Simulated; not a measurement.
ZnCdSe2:

```xyz
4
Lattice="4.1505 0.0000 0.0000 0.0000 4.1505 0.0000 0.0000 0.0000 5.9620" Properties=species:S:1:pos:R:3 pbc="T T T"
Cd    0.0000    0.0000    0.0000
Se    2.0752    0.0000    1.6331
Se    0.0000    2.0752    4.3289
Zn    2.0752    2.0752    2.9810
```

The cell comes from a database or a generator and needn't be the stable form of this composition.

Base run:

* Program: an electronic-structure code
* Functional: r2SCAN
* Potentials or basis: built-in PAW
* Cutoff: 500 eV (not typed: the program's choice for these potentials)
* k mesh: 5 × 5 × 4
* Occupations: fermi-dirac, width 0.05 eV
* Spin: no spin polarisation

Its results: band gap on the k mesh 1.30 eV, direct; pressure -0.1 GPa; largest force 0.009 eV/Å.

Question: After a change of settings the same cell gave: band gap on the k mesh 0.91 eV, direct; pressure 3.2 GPa; largest force 0.031 eV/Å. Which change was it?
A. functional from r2SCAN to PBEsol; cutoff from 500 eV (not typed: the program's choice for these potentials) to 420 eV (not typed: the program's choice for these potentials)
B. functional from r2SCAN to revPBE; cutoff from 500 eV (not typed: the program's choice for these potentials) to 420 eV (not typed: the program's choice for these potentials)
C. functional from r2SCAN to BLYP; cutoff from 500 eV (not typed: the program's choice for these potentials) to 420 eV (not typed: the program's choice for these potentials)
D. functional from r2SCAN to LDA; cutoff from 500 eV (not typed: the program's choice for these potentials) to 420 eV (not typed: the program's choice for these potentials)

Answer: B.

r2SCAN gives the wider gap, since meta-GGAs in the generalised Kohn-Sham scheme recover part of the derivative discontinuity.

Caveats: the PAW data sets come from PBE, with cores solved anew for the run's functional, which leaves a small shift of forces and pressure.

Runs at the PBE level aren't shown here.

Run times: 6 timed runs behind this (inputs of 4 atoms) needed 16 to 31 s of wall time each (median 20 s), on 2 threads of Intel Xeon Platinum 8259CL (Skylake/Cascade Lake). Among them: LDA band structure, 16 s; PBEsol band structure, 16 s; BLYP band structure, 17 s; revPBE band structure, 23 s; r2SCAN band structure, 31 s. Launch command: `dft run input.yaml --threads 2 --pin off --max-ram 5632MiB --backend cpu --events-out ev --progress --plain --runs-dir out`. This isn't a like-for-like benchmark. The hosts were shared, so the times are rough. The program was a development build.
